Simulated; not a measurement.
Theory: DFT PBE, scalar-relativistic, plane waves, PAW.

Plane waves to 420 eV, a k mesh through Γ of 10×10×6 on the computed 6-atom cell and Gaussian smearing (0.10 eV); no spin polarisation.

```xyz
6
Lattice="3.6900 0.0000 0.0000 0.0000 3.6900 0.0000 0.0000 0.0000 8.2400" Properties=species:S:1:pos:R:3 pbc="T T T"
Zr    0.0000    1.8450    2.2083
Zr    1.8450    0.0000    6.0317
Ge    0.0000    0.0000    0.0000
Ge    1.8450    1.8450    0.0000
Se    0.0000    1.8450    5.0923
Se    1.8450    0.0000    3.1477
```

Task: Is this geometry at equilibrium? Which atom feels the largest force?

Result: It isn't. Atom 1 (Zr) feels (0.00, 0.00, -0.49) eV/Å, 0.485 eV/Å in size, and symmetry-related atoms feel the same size.

Task: Give all forces and the stress.

Result:
| atom | Fx | Fy | Fz |
| --- | --- | --- | --- |
| Zr1 | 0.000 | 0.000 | -0.485 |
| Zr2 | 0.000 | 0.000 | 0.485 |
| Ge3 | 0.000 | 0.000 | 0.000 |
| Ge4 | 0.000 | 0.000 | 0.000 |
| Se5 | 0.000 | 0.000 | 0.073 |
| Se6 | 0.000 | 0.000 | -0.073 |
Stress (GPa, compression positive):
```
4.56 0.00 0.00
0.00 4.56 0.00
0.00 0.00 3.84
```

A run of the PBE single point behind this (6 atoms in its input) took 40 s of wall time on one thread of Arm Neoverse V1. Command: `dft run input.yaml --threads 1 --pin off --max-ram 2560MiB --backend cpu --events-out ev --progress --plain --runs-dir out`. The host was shared, and the program was a development build.
